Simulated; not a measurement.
TlF: energy along a strain

TlF, P4/nmm, a = 3.783 Å, c = 6.123 Å (as given, not relaxed at this level: -0.8 GPa, forces to 0.06 eV/Å). The structure is a COD entry; whether it is the stable form wasn't checked. The program: r2SCAN, PAW, 500 eV, Γ-centred 6×6×4 mesh on 4 atoms, Gaussian smearing 0.05 eV; no spin polarisation. Cell vectors (Å): 3.783 0.000 0.000; 0.000 3.783 0.000; 0.000 0.000 6.123. The cell is strained by x per cent times the pattern (0 0 0 0 1 0) in the order xx yy zz yz xz xy (engineering shears), with fractional coordinates held. y is the free energy over the start, V0 = 21.905 Å³/atom. Symmetry makes y even in x.

| x (%) | y (meV/atom) |
| --- | --- |
| -4.00 | ? |
| -2.00 | 0.28 |
| 0.00 | 0.00 |
| 0.50 | 0.02 |
| 1.00 | 0.07 |
| 1.50 | 0.16 |
| 2.50 | 0.44 |
| 3.00 | 0.63 |
| 3.50 | 0.85 |

Fit y = c2 x² + c4 x⁴ to the other rows, get the stiffness along the pattern, and predict the missing energy.

Least squares on the rows shown. y = 0.07112 x² − 0.0001374 x⁴. The clamped-ion stiffness p·C·p = 2 × 0.7112 eV × 160.2 / 21.905 Å³ = 10.4 GPa, which is C55 in these axes (second derivative at the start, which stands under stress). At x = -4.00 the fit asked for gives 1.10 meV/atom. The run gave 1.11 meV/atom, so the fit is 0.01 meV/atom too low, a small miss on the scale of the series.

Spin–orbit coupling is left out, which can shift energies with elements as heavy as these.

Cost: 9 of the runs behind this (r2SCAN single point; inputs of 4 atoms) needed 12 to 16 s of wall time each (median 16 s), on one thread of Arm Neoverse V1 or Arm Neoverse V2. Launch command: `dft run input.yaml --threads 1 --pin off --max-ram 2560MiB --backend cpu --events-out ev --progress --plain --runs-dir out`. The hosts were shared, so the times are rough. The program was a development build.
